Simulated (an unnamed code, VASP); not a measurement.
SiRu: VASP beside the unnamed code

```
Si Ru
1.0
     2.77032    0.00000    0.00000
     0.00000    2.77032    0.00000
     0.00000    0.00000    2.77032
Si Ru
1 1
Direct
  0.50000 0.50000 0.50000
  0.00000 0.00000 0.00000
```

Change from the starting cell: strain -0.050 along x and y, -0.050 along z, atoms carried along.

Alike in both runs: task single point; functional LDA; k mesh 16 × 16 × 16; occupations gaussian, width 0.15 eV; no spin polarisation.

|  | VASP | unnamed code |
| --- | --- | --- |
| version | VASP 6.6.1 | unnamed code |
| potentials or method | VASP PAW LDA potentials, release 64 (Si, Ru_pv) | scalar-relativistic, plane waves, PAW |
| plane-wave cutoff (eV) | 520 | 420 |
| valence electrons in the cell | 18 | 20 |

VASP gave:

```
gap on the k mesh at the Fermi level (eV) : none
pressure (GPa)                            : 52.1
```

Which values does the unnamed code return?

gap on the k mesh at the Fermi level (eV): none; pressure (GPa): 50.7.

A gap of «none» marks a metal or a gap that the smearing closes. The two sets of potentials don't hold the same shells in valence.

Caveats: so large a pressure means that the cell lies far from this level's equilibrium, or that cutoff or potentials fall short (VASP).
